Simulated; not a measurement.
## Si3N4 with carbon replacing N: gradients before and after relaxing the atoms

Start: a supercell of Si3N4 (space group P6_3/m) built from an entry of the Crystallography Open Database (COD; perhaps a calculated or model structure), with all atoms left at the host's positions.

Space group Pm (No. 6); a = 7.6044, b = 8.7189, c = 7.6044 Å, β = 120.00°.

```
site  Wyckoff  site symmetry       x       y       z
 Si1       1b              m  0.4061  0.5000  0.2315
 Si2       2c              1  0.4061  0.1667  0.2315
 Si4       2c              1  0.1746  0.3333  0.4061
 Si5       1a              m  0.1746  0.0000  0.4061
 Si7       1b              m  0.7685  0.5000  0.1746
 Si8       2c              1  0.7685  0.1667  0.1746
Si10       2c              1  0.5939  0.3333  0.7685
Si11       1a              m  0.5939  0.0000  0.7685
Si13       1b              m  0.8254  0.5000  0.5939
Si14       2c              1  0.8254  0.1667  0.5939
Si16       2c              1  0.2315  0.3333  0.8254
Si17       1a              m  0.2315  0.0000  0.8254
   C       1b              m  0.2997  0.5000  0.9695
 N20       2c              1  0.2997  0.1667  0.9695
 N22       2c              1  0.3302  0.3333  0.2997
 N23       1a              m  0.3302  0.0000  0.2997
 N25       1b              m  0.0305  0.5000  0.3302
 N26       2c              1  0.0305  0.1667  0.3302
 N28       2c              1  0.7003  0.3333  0.0305
 N29       1a              m  0.7003  0.0000  0.0305
 N31       1b              m  0.6698  0.5000  0.7003
 N32       2c              1  0.6698  0.1667  0.7003
 N34       2c              1  0.9695  0.3333  0.6698
 N35       1a              m  0.9695  0.0000  0.6698
 N37       1b              m  0.6667  0.5000  0.3333
 N38       2c              1  0.6667  0.1667  0.3333
 N40       2c              1  0.3333  0.3333  0.6667
 N41       1a              m  0.3333  0.0000  0.6667
```

One atom of each set is listed; the run and its k-mesh use a cell of 42 atoms with edges of 7.60, 7.60, 8.72 Å.

Computed with an electronic-structure code: DFT, PBE, plane waves and PAW, scalar-relativistic, 420 eV cutoff, Γ-centred 3×3×2 k-points, Fermi–Dirac smearing 0.01 eV, cell charge -1.

The largest force at the start is 1.2 eV/Å. Relaxing the ions at fixed cell moves them by 0.070 Å at most (atom 24, N) and 0.029 Å rms.

```json
{"site": "Si1", "moved (Å)": "0.024", "first shell before": "3 N at 1.73–1.74 Å, 1 C at 1.74 Å", "first shell after": "1 C at 1.73 Å, 3 N at 1.75–1.76 Å", "V_zz before (10²¹ V/m²)": "-3.77", "η before": "0.18"}
{"site": "Si2", "moved (Å)": "0.016", "first shell before": "4 N at 1.73–1.74 Å", "first shell after": "4 N at 1.73–1.74 Å", "V_zz before (10²¹ V/m²)": "0.81", "η before": "0.50"}
{"site": "Si4", "moved (Å)": "0.009", "first shell before": "4 N at 1.73–1.74 Å", "first shell after": "4 N at 1.72–1.74 Å", "V_zz before (10²¹ V/m²)": "-0.90", "η before": "0.95"}
{"site": "Si5", "moved (Å)": "0.006", "first shell before": "4 N at 1.73–1.74 Å", "first shell after": "4 N at 1.73 Å", "V_zz before (10²¹ V/m²)": "0.94", "η before": "0.43"}
{"site": "Si7", "moved (Å)": "0.041", "first shell before": "4 N at 1.73–1.74 Å", "first shell after": "4 N at 1.72–1.76 Å", "V_zz before (10²¹ V/m²)": "1.12", "η before": "0.62"}
{"site": "Si13", "moved (Å)": "0.043", "first shell before": "4 N at 1.73–1.74 Å", "first shell after": "4 N at 1.72–1.74 Å", "V_zz before (10²¹ V/m²)": "1.33", "η before": "0.62"}
{"site": "Si16", "moved (Å)": "0.022", "first shell before": "3 N at 1.73–1.74 Å, 1 C at 1.74 Å", "first shell after": "1 C at 1.74 Å, 3 N at 1.75 Å", "V_zz before (10²¹ V/m²)": "-4.59", "η before": "0.30"}
{"site": "C", "moved (Å)": "0.037", "first shell before": "3 Si at 1.74 Å", "first shell after": "3 Si at 1.73–1.74 Å", "V_zz before (10²¹ V/m²)": "-1.17", "η before": "0.31"}
{"site": "N22", "moved (Å)": "0.070", "first shell before": "3 Si at 1.74 Å", "first shell after": "3 Si at 1.73–1.76 Å", "V_zz before (10²¹ V/m²)": "-4.92", "η before": "0.19"}
{"site": "N25", "moved (Å)": "0.014", "first shell before": "3 Si at 1.74 Å", "first shell after": "3 Si at 1.74–1.76 Å", "V_zz before (10²¹ V/m²)": "-5.03", "η before": "0.10"}
{"site": "N31", "moved (Å)": "0.022", "first shell before": "3 Si at 1.74 Å", "first shell after": "3 Si at 1.74 Å", "V_zz before (10²¹ V/m²)": "-5.02", "η before": "0.12"}
{"site": "N40", "moved (Å)": "0.038", "first shell before": "3 Si at 1.73 Å", "first shell after": "3 Si at 1.72–1.75 Å", "V_zz before (10²¹ V/m²)": "-4.84", "η before": "0.22"}
```

Question: What are V_zz and η after the relaxation?

Answer: 

| site | V_zz after | η after | change of V_zz |
| --- | --- | --- | --- |
| Si1 | -4.12 | 0.17 | -0.35 |
| Si2 | 0.80 | 0.22 | -0.01 |
| Si4 | -0.99 | 0.66 | -0.09 |
| Si5 | 0.85 | 0.64 | -0.09 |
| Si7 | 1.94 | 0.68 | +0.82 |
| Si13 | 1.57 | 0.04 | +0.24 |
| Si16 | -4.89 | 0.28 | -0.30 |
| C | -1.17 | 0.26 | 0.00 |
| N22 | -4.92 | 0.17 | 0.00 |
| N25 | -5.13 | 0.07 | -0.10 |
| N31 | -5.07 | 0.08 | -0.05 |
| N40 | -4.71 | 0.19 | +0.13 |

The largest change of V_zz is on Si7, from 1.12 to 1.94. In per cent, |V_zz| changes by -9 to +73 on Si, 0 on C, -3 to +2 on N (all sites that start above 0.5). Where |V_zz| stays above 0.1, η moves most on Si13, from 0.62 to 0.04. The table leaves out 16 of the 28 sites, with |V_zz| up to 5.25; their tensors move by 0.41 at most along any direction. The statements above cover all sites. The host's own positions weren't relaxed first, so part of the change far from the defect can be the host's relaxation.

The defect repeats with the cell of 42 atoms, so it feels its images: sites between two images don't show the values beside a lone defect, and zeros or small values of η there can come from the images' arrangement. N and Si carry a gradient in the pure host already, so the values there aren't the defect's effect alone. A uniform background compensates the cell's charge. The cell keeps the host's lattice, where the PBE pressure is 6 GPa (in a charged cell this depends on the convention for the mean potential).
Before: The neighbours have not yet relaxed around the defect (largest force 1.2 eV/Å), so a real crystal will differ.
After: The relaxation keeps the site symmetry m of the start, so the impurity can move only within its mirror plane; a start off the site could end lower.

Run times: of two timed runs behind this (inputs of 42 atoms), the shorter took 73 s of wall time and the longer 2.6 min, on one thread of Intel Xeon Platinum 8488C (Sapphire Rapids). Launch command: `dft run input.yaml --threads 1 --pin off --max-ram 3072MiB --backend cpu --events-out ev --progress --plain --runs-dir out`. The machines were shared, and the program was a development build.
